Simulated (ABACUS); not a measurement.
A run of ABACUS 3.10.1:

File INPUT:

```
INPUT_PARAMETERS
suffix              SiO2
calculation         cell-relax
basis_type          lcao
pseudo_dir          ./
orbital_dir         ./
symmetry            1
dft_functional      wc
ecutwfc             100
pseudo_rcut         7
nspin               1
nbands              29
ks_solver           genelpa
smearing_method     fd
smearing_sigma      0.00367493
scf_thr             1e-07
scf_nmax            100
mixing_type         broyden
mixing_beta         0.7
cal_force           1
cal_stress          1
out_mul             1
relax_nmax          60
force_thr_ev        0.02
relax_method        cg
out_stru            1
stress_thr          0.5
```

File STRU:

```
ATOMIC_SPECIES
Si 28.0850 Si_ONCV_PBE-1.2.upf
O 15.9990 O_ONCV_PBE-1.2.upf

NUMERICAL_ORBITAL
Si_confined-atom_7au_2s2p1d.orb
O_confined-atom_6au_2s2p1d.orb

LATTICE_CONSTANT
1.8897261246

LATTICE_VECTORS
3.9755720963 2.2952976200 2.6165425814
-3.9755720963 2.2952976200 2.6165425814
0.0000000000 -4.5905952400 2.6165425814

ATOMIC_POSITIONS
Direct

Si
0.0
3
0.2843290800 0.5000000000 0.7156709200 1 1 1
0.5000000000 0.7156709200 0.2843290800 1 1 1
0.7156709200 0.2843290800 0.5000000000 1 1 1

O
0.0
6
0.3335183350 0.6664816650 0.0000000000 1 1 1
0.6664816650 0.0000000000 0.3335183350 1 1 1
0.0000000000 0.3335183350 0.6664816650 1 1 1
0.6905117700 0.5000000000 0.3094882300 1 1 1
0.5000000000 0.3094882300 0.6905117700 1 1 1
0.3094882300 0.6905117700 0.5000000000 1 1 1
```

File KPT:

```
K_POINTS
0
Gamma
4 4 4 0 0 0
```

Potentials or basis: SG15 ONCV 1.2 PBE, DZP LCAO (the cutoffs set its grid).

The run is started by

```bash
$ OMP_NUM_THREADS=1 mpirun -np 4 abacus > log
```

Hardware: 4 MPI ranks on Intel(R) Xeon(R) Platinum 8488C (Sapphire Rapids), with other jobs on the host.

Task: Estimate the wall time of this run.

Result: It took 2.7 min on 4 MPI ranks on Intel(R) Xeon(R) Platinum 8488C (Sapphire Rapids), with other jobs on the host, peak memory 0.52 GiB a rank. Counts: scf iterations 305, k points 13, bands 29, basis 117, ion steps 37, ranks 4.
